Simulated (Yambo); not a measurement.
# PbI2 (P-3m1) in Yambo: convergence with bands in self energy

Aim: find how far bands in self energy must go before the results for PbI2 settle, at PBEsol. This setting moves, with any that are tied to it; all else stays.

Program: Yambo 5.3.0. These are calculated values, not measurements. Logs are shortened: lines on timing, memory, paths and dates and some standing lists are left out, and cuts for length are marked.

### 1 The crystal as given

Symmetry: P-3m1, No. 164, trigonal system. Conventional cell: a = 4.555 Å, b = 4.555 Å, c = 6.977 Å, α = 90.00°, β = 90.00°, γ = 120.00°. Pb (site symmetry -3m) has 6 I at 3.21 Å as nearest neighbours. I (site symmetry 3m) is surrounded by 3 Pb at 3.21 Å.

### 2 With bands in self energy 34

g0w03.in reads:

```
gw0
dyson
el_el_corr
rim_cut
HF_and_locXC
ppa
em1d
RandQpts= 1000000
RandGvec= 50 RL
EXXRLvcs= 70 Ry
VXCRLvcs= 70 Ry
Chimod= "HARTREE"
% BndsRnXp
 1 | 134 |
%
NGsBlkXp= 5 Ry
% LongDrXp
 1 | 1 | 1 |
%
PPAPntXp= 27.21138 eV
% GbndRnge
 1 | 34 |
%
GTermKind= "none"
DysSolver= "n"
ExtendOut
% QPkrange
 1 | 1 | 12 | 15 |
 3 | 3 | 12 | 15 |
%
```

scf.in reads:

```
&CONTROL
  calculation = 'scf'
  prefix = 'pwscf'
  outdir = './tmp'
  pseudo_dir = './pseudo'
/
&SYSTEM
  ibrav = 0
  nat = 3
  ntyp = 2
  ecutwfc = 70
  nbnd = 21
  occupations = 'smearing'
  smearing = 'fd'
  degauss = 0.00367493
  force_symmorphic = .true.
/
&ELECTRONS
  conv_thr = 6d-10
  electron_maxstep = 120
  mixing_beta = 0.5
/
ATOMIC_SPECIES
Pb   207.2000 Pb.upf
I    126.9045 I.upf
CELL_PARAMETERS bohr
   8.6077024977    0.0000000000    0.0000000000
  -4.3038512488    7.4544890311    0.0000000000
   0.0000000000    0.0000000000   13.1846191715
ATOMIC_POSITIONS bohr
Pb     0.0000000000    0.0000000000    0.0000000000
I      4.3038512493    2.4848296768    9.6906950911
I     -0.0000000004    4.9696593543    3.4939240805
K_POINTS automatic
6 6 4 0 0 0
```

nscf.in reads:

```
&CONTROL
  calculation = 'nscf'
  prefix = 'pwscf'
  outdir = './tmp'
  pseudo_dir = './pseudo'
/
&SYSTEM
  ibrav = 0
  nat = 3
  ntyp = 2
  ecutwfc = 70
  nbnd = 134
  occupations = 'fixed'
  force_symmorphic = .true.
/
&ELECTRONS
  conv_thr = 1d-08
  diago_full_acc = .true.
  diago_thr_init = 1d-06
/
ATOMIC_SPECIES
Pb   207.2000 Pb.upf
I    126.9045 I.upf
CELL_PARAMETERS bohr
   8.6077024977    0.0000000000    0.0000000000
  -4.3038512488    7.4544890311    0.0000000000
   0.0000000000    0.0000000000   13.1846191715
ATOMIC_POSITIONS bohr
Pb     0.0000000000    0.0000000000    0.0000000000
I      4.3038512493    2.4848296768    9.6906950911
I     -0.0000000004    4.9696593543    3.4939240805
K_POINTS automatic
3 3 4 0 0 0
```

Potentials or basis: PseudoDojo 0.4.1 SR PBEsol standard.

The run is started by

```sh
> OMP_NUM_THREADS=1 pw.x -in scf.in > scf.out
> OMP_NUM_THREADS=1 pw.x -in nscf.in > nscf.out
> cd tmp/pwscf.save; p2y; mv SAVE ../..; cd ../..
> OMP_NUM_THREADS=1 yambo
> mkdir -p g0w03; ln -s $PWD/g0w00/ndb.pp* g0w03/
> mkdir -p g0w03; ln -s $PWD/g0w00/ndb.RIM g0w03/
> OMP_NUM_THREADS=1 yambo -F g0w03.in -J g0w03 -C g0w03_out
```

Yambo's report:

```text
[... sections 02.01 to 02.04 as in the set-up run ...]

  [02.05] Energies & Occupations
  ==============================

  [X] === General ===
  [X] Electronic Temperature                        :  0.000000  0.000000 [eV K]
  [X] Bosonic    Temperature                        :  0.000000  0.000000 [eV K]
  [X] Finite Temperature mode                       : no
  [X] El. density                                   :  0.22335E+24 [cm-3]
  [X] Fermi Level                                   :  3.830409 [eV]

  [X] === Gaps and Widths ===
  [X] Conduction Band Min                           :  2.122733 [eV]
  [X] Valence Band Max                              :  0.000000 [eV]
  [X] Filled Bands                                  :  14
  [X] Empty Bands                                   :   15  134
  [X] Direct Gap                                    :  2.122733 [eV]
  [X] Direct Gap localized at k                     :  3
  [X] Indirect Gap                                  :  2.122733 [eV]
  [X] Indirect Gap between kpts                     :  3  3
  [X] Last valence band width                       :  0.794957 [eV]
  [X] 1st conduction band width                     :  2.150233 [eV]

 [03] Transferred momenta grid and indexing
 ==========================================

 IBZ Q-points                                      :  10
 BZ  Q-points                                      :   36

 K/Q-points units:
 rlu = crystal or reduced units; cc = cartesian coordinates; iku = interal k-units

 Q [ 1]         [rlu]:  0.000000  0.000000  0.000000
 Q [ 2]         [rlu]:  0.000000  0.000000  0.250000
 Q [ 3]         [rlu]:  0.000000  0.000000 -0.500000
 Q [ 4]         [rlu]:  0.96504E-17  0.33333       0.0000
 Q [ 5]         [rlu]:  0.96504E-17  0.33333      0.25000
 Q [ 6]         [rlu]:  0.96504E-17  0.33333     -0.50000
 Q [ 7]         [rlu]:  0.333333  0.333333  0.000000
 Q [ 8]         [rlu]:  0.333333  0.333333  0.250000
 Q [ 9]         [rlu]:  0.333333  0.333333 -0.500000
 Q [10]         [rlu]:  0.96504E-17  0.33333     -0.25000

 [04] Coloumb potential Random Integration (RIM)
 ===============================================

 Summary of Coulomb integrals for non-metallic bands |Q|[au] RIM/Bare

 Q [1] 0.100000E-4 0.932377 * Q [2] 0.119139 0.670747
 Q [3] 0.238277 0.884024 * Q [4] 0.280958 1.143011
 Q [5] 0.305174 1.084426 * Q [10] 0.305174 1.083952
 Q [6] 0.368393 1.019120 * Q [7] 0.486633 1.044260
 Q [8] 0.501004 1.037488 * Q [9] 0.541837 1.023083

 [05] Dipoles
 ============

  [05.01] Setup: observables and procedures
  =========================================

  [WARNING] [x,Vnl] slows the Dipoles computation. To neglect it rename the ns.kb_pp file
  [WF-Oscillators/G space/Transverse up loader] Normalization (few states)  min/max  :  0.78063E-17   1.0000

  [WR./g0w03//ndb.dipoles]--------------------------------------------------------
   Brillouin Zone Q/K grids (IBZ/BZ)                :   10   36   10   36
   RL vectors                                       :  10093 [WF]
   Fragmentation                                    : yes
[... 63 lines left out ...]

 [08] Dyson equation: Newton solver
 ==================================

  [08.01] G0W0 (W PPA)
  ====================

  [  GW  ] Bands range     :    1   34
  [GW/PPA] G damping       :  0.100000 [eV]

  QP @ state[ 1 ] K range:  1  1
  QP @ state[ 1 ] b range:  12  15
  QP @ state[ 2 ] K range:  3  3
  QP @ state[ 2 ] b range:  12  15
[... 27 lines left out ...]
   :: Time ordering fails/rest    :  0.494929
   :: Mean rel dev of PP cond     :  0.213812
   Current Q-pt index             :   8
   :: PP condition fails/total    :  0.213085
   :: Time ordering fails/rest    :  0.494934
   :: Mean rel dev of PP cond     :  0.213031
   Current Q-pt index             :   9
   :: PP condition fails/total    :  0.210636
   :: Time ordering fails/rest    :  0.492529
   :: Mean rel dev of PP cond     :  0.210569
   Current Q-pt index             :  10
   :: PP condition fails/total    :  0.220789
   :: Time ordering fails/rest    :  0.497911
   :: Mean rel dev of PP cond     :  0.220730

  [08.02] QP properties and I/O
  =============================

  Legend (energies in eV)
  - B  : Band       - Eo  : bare energy
  - E  : QP energy  - Z   : Renormalization factor
  - So : Sc(Eo)     - S   : Sc(E)
  - dSp: Sc derivative precision

  - lXC: Local XC (Perdew, Burke & Ernzerhof SOL(X)+Perdew, Burke & Ernzerhof SOL(C))
  -nlXC: non-Local XC (Hartree-Fock)

  QP [eV] @ K [1] (iku):  0.000000  0.000000  0.000000
   B=12 Eo= -0.93 E= -0.91 E-Eo=  0.02 Re(Z)=0.80 Im(Z)=-0.169838E-2 nlXC= -14.0817 lXC= -11.2346 So=  2.86994
   B=13 Eo= -0.93 E= -0.91 E-Eo=  0.02 Re(Z)=0.80 Im(Z)=-0.167457E-2 nlXC= -14.0817 lXC= -11.2346 So=  2.86840
   B=14 Eo= -0.70 E= -0.62 E-Eo=  0.08 Re(Z)=0.80 Im(Z)=-0.177354E-2 nlXC= -14.0605 lXC= -11.3158 So=  2.84875
   B=15 Eo=  2.38 E=  3.23 E-Eo=  0.85 Re(Z)=0.83 Im(Z)=-0.143636E-2 nlXC= -6.01673 lXC= -9.17618 So= -2.12967

  QP [eV] @ K [3] (iku):  0.000000  0.000000 -0.500000
   B=12 Eo= -0.75 E= -0.68 E-Eo=  0.06 Re(Z)=0.80 Im(Z)=-0.161301E-2 nlXC= -14.1105 lXC= -11.3499 So=  2.83774
   B=13 Eo= -0.75 E= -0.68 E-Eo=  0.06 Re(Z)=0.80 Im(Z)=-0.158037E-2 nlXC= -14.1105 lXC= -11.3499 So=  2.83860
   B=14 Eo=  0.00 E=  0.20 E-Eo=  0.20 Re(Z)=0.81 Im(Z)=-0.151077E-2 nlXC= -13.8027 lXC= -11.7646 So=  2.27841
   B=15 Eo=  2.12 E=  2.92 E-Eo=  0.79 Re(Z)=0.83 Im(Z)=-0.138349E-2 nlXC= -5.91998 lXC= -9.02516 So= -2.14882

  [WR./g0w03//ndb.QP]-------------------------------------------------------------
   Lattice constants                                :   8.60770   7.45449  13.18462
   Coulomb cutoff potential                         : none
   Electronic Temperature                           :  0.000000 [K]
   Bosonic    Temperature                           :  0.000000 [K]
   Green`s function   energies                      : Perdew, Burke & Ernzerhof SOL(X)+Perdew, Burke & Ernzerhof SOL(C)
   wavefunctions                                    : Perdew, Burke & Ernzerhof SOL(X)+Perdew, Burke & Ernzerhof SOL(C)
   PPA    diel. fun.  energies                      : Perdew, Burke & Ernzerhof SOL(X)+Perdew, Burke & Ernzerhof SOL(C)
   wavefunctions                                    : Perdew, Burke & Ernzerhof SOL(X)+Perdew, Burke & Ernzerhof SOL(C)
   QP tot states                                    :   8
   GW solver                                        : Newton
   GW approximation                                 : PPA
   PPA imaginary Energy                             :  27.21138 ev
   RIM G`s                                          :   55
   RIM random pts                                   :  1000000
   dS/dw steps                                      :  2
   dS/dw step                                       :  0.100000 ev
   X G`s                                            :  183 used
   X G`s                                            :  183 disk
   X bands                                          :    1  134
   X poles                                          :  100.0000 o/o
   X e/h E range                                    : -1.000000 -1.000000 ev
   X Hxc Kernel                                     : HARTREE
   X BZ energy Double Grid                          : no
   X Optical Averaged directions                    : none
   Sc/G bands                                       :    1   34
   Sc/G damping                                     :  0.100000 ev
   Sc bands terminator                              : no
   Sx RL components                                 :   8351

   QP @ state[ 1 ] K range                          :  1  1
   QP @ state[ 1 ] b range                          :  12  15
   QP @ state[ 2 ] K range                          :  3  3
   QP @ state[ 2 ] b range                          :  12  15
   GF energies kind                                 : Perdew, Burke & Ernzerhof SOL(X)+Perdew, Burke & Ernzerhof SOL(C)
   GF WF`s kind                                     : Perdew, Burke & Ernzerhof SOL(X)+Perdew, Burke & Ernzerhof SOL(C)
   Xs energies kind                                 : Perdew, Burke & Ernzerhof SOL(X)+Perdew, Burke & Ernzerhof SOL(C)
   Xs WF`s kind                                     : Perdew, Burke & Ernzerhof SOL(X)+Perdew, Burke & Ernzerhof SOL(C)
```

o-g0w03.qp:

```text
# GW solver                                       : Newton
# GW approximation                                : PPA
# PPA imaginary Energy                            :   27.2113800    [ev]
[... 37 lines left out ...]
        3                  14                 0.000000           0.195270           0.195270          -11.76464          -13.80272           2.278415           2.233350          -6.283189           0.812409          -0.001511           10.47677           62.82586
        3                  15                 2.122733           2.915450           0.792717          -9.025162          -5.919982          -2.148823          -2.312463          -5.616394           0.828911          -0.001383          -11.79297           55.81391
#
```

Results:

| Property | Result |
| --- | --- |
| Band gap on the k mesh, mean-field level | 2.12 eV, direct |
| Quasiparticle gap | 2.72 eV |
| Least direct quasiparticle gap | 2.72 eV |
| Quasiparticle gap at Γ | 3.85 eV |
| Band gap of the same states before the correction | 2.12 eV |

### 3 With bands in self energy 54

g0w04.in reads:

```
gw0
dyson
el_el_corr
rim_cut
HF_and_locXC
ppa
em1d
RandQpts= 1000000
RandGvec= 50 RL
EXXRLvcs= 70 Ry
VXCRLvcs= 70 Ry
Chimod= "HARTREE"
% BndsRnXp
 1 | 134 |
%
NGsBlkXp= 5 Ry
% LongDrXp
 1 | 1 | 1 |
%
PPAPntXp= 27.21138 eV
% GbndRnge
 1 | 54 |
%
GTermKind= "none"
DysSolver= "n"
ExtendOut
% QPkrange
 1 | 1 | 12 | 15 |
 3 | 3 | 12 | 15 |
%
```

scf.in is that of step 2.

nscf.in is that of step 2.

Potentials or basis: PseudoDojo 0.4.1 SR PBEsol standard.

The run is started by

```sh
> OMP_NUM_THREADS=1 pw.x -in scf.in > scf.out
> OMP_NUM_THREADS=1 pw.x -in nscf.in > nscf.out
> cd tmp/pwscf.save; p2y; mv SAVE ../..; cd ../..
> OMP_NUM_THREADS=1 yambo
> mkdir -p g0w04; ln -s $PWD/g0w00/ndb.pp* g0w04/
> mkdir -p g0w04; ln -s $PWD/g0w00/ndb.RIM g0w04/
> OMP_NUM_THREADS=1 yambo -F g0w04.in -J g0w04 -C g0w04_out
```

Results (log left out):

```
Band gap on the k mesh, mean-field level          : 2.12 eV, direct
Quasiparticle gap                                 : 2.78 eV
Least direct quasiparticle gap                    : 2.78 eV
Quasiparticle gap at Γ                            : 3.88 eV
Band gap of the same states before the correction : 2.12 eV
```

### 4 With bands in self energy 94

g0w05.in reads:

```
gw0
dyson
el_el_corr
rim_cut
HF_and_locXC
ppa
em1d
RandQpts= 1000000
RandGvec= 50 RL
EXXRLvcs= 70 Ry
VXCRLvcs= 70 Ry
Chimod= "HARTREE"
% BndsRnXp
 1 | 134 |
%
NGsBlkXp= 5 Ry
% LongDrXp
 1 | 1 | 1 |
%
PPAPntXp= 27.21138 eV
% GbndRnge
 1 | 94 |
%
GTermKind= "none"
DysSolver= "n"
ExtendOut
% QPkrange
 1 | 1 | 12 | 15 |
 3 | 3 | 12 | 15 |
%
```

scf.in is that of step 3.

nscf.in is that of step 3.

The run is started by

```sh
> OMP_NUM_THREADS=1 pw.x -in scf.in > scf.out
> OMP_NUM_THREADS=1 pw.x -in nscf.in > nscf.out
> cd tmp/pwscf.save; p2y; mv SAVE ../..; cd ../..
> OMP_NUM_THREADS=1 yambo
> mkdir -p g0w05; ln -s $PWD/g0w00/ndb.pp* g0w05/
> mkdir -p g0w05; ln -s $PWD/g0w00/ndb.RIM g0w05/
> OMP_NUM_THREADS=1 yambo -F g0w05.in -J g0w05 -C g0w05_out
```

Results (log left out):

| Item | Value |
| --- | --- |
| Band gap on the k mesh, mean-field level | 2.12 eV, direct |
| Quasiparticle gap | 2.87 eV |
| Least direct quasiparticle gap | 2.87 eV |
| Quasiparticle gap at Γ | 3.94 eV |
| Band gap of the same states before the correction | 2.12 eV |

### 5 With bands in self energy 134

g0w01.in reads:

```
gw0
dyson
el_el_corr
rim_cut
HF_and_locXC
ppa
em1d
RandQpts= 1000000
RandGvec= 50 RL
EXXRLvcs= 70 Ry
VXCRLvcs= 70 Ry
Chimod= "HARTREE"
% BndsRnXp
 1 | 134 |
%
NGsBlkXp= 5 Ry
% LongDrXp
 1 | 1 | 1 |
%
PPAPntXp= 27.21138 eV
% GbndRnge
 1 | 134 |
%
GTermKind= "none"
DysSolver= "n"
ExtendOut
% QPkrange
 1 | 1 | 12 | 15 |
 3 | 3 | 12 | 15 |
%
```

scf.in is that of step 4.

nscf.in is that of step 4.

The run is started by

```sh
> OMP_NUM_THREADS=1 pw.x -in scf.in > scf.out
> OMP_NUM_THREADS=1 pw.x -in nscf.in > nscf.out
> cd tmp/pwscf.save; p2y; mv SAVE ../..; cd ../..
> OMP_NUM_THREADS=1 yambo
> mkdir -p g0w01; ln -s $PWD/g0w00/ndb.pp* g0w01/
> mkdir -p g0w01; ln -s $PWD/g0w00/ndb.RIM g0w01/
> OMP_NUM_THREADS=1 yambo -F g0w01.in -J g0w01 -C g0w01_out
```

It converged, with:

- Band gap on the k mesh, mean-field level: 2.12 eV, direct
- Quasiparticle gap: 2.90 eV
- Least direct quasiparticle gap: 2.90 eV
- Quasiparticle gap at Γ: 3.96 eV
- Band gap of the same states before the correction: 2.12 eV

### 6 The series at a glance

```csv
bands in self energy,quasiparticle gap at the points computed (eV)
34,2.720
54,2.778
94,2.866
134,2.896
```

Against the tightest run, the quasiparticle gap at the points computed stays within 0.05 eV from 94 on. The tightest run that finished is the yardstick and may itself not be fully converged.

Caveats: all runs use coarse meshes; the potentials hold a filled d shell without the s and p states of that shell, which can shift GW gaps by tenths of an eV, either way; this version prints the column dSc/dw multiplied by 27.2; spin-orbit coupling is left out, which as a rule narrows the gap of such compounds by several tenths of an eV; an odd mesh through Γ misses points on the zone boundary, where band edges often lie.

Time and hardware: 4 timed runs behind this (inputs of 3 atoms) took 27 to 72 s of wall time each, on one thread of Arm Neoverse V1. The hosts were shared, so the times are rough. The ground-state runs before Yambo's aren't counted.
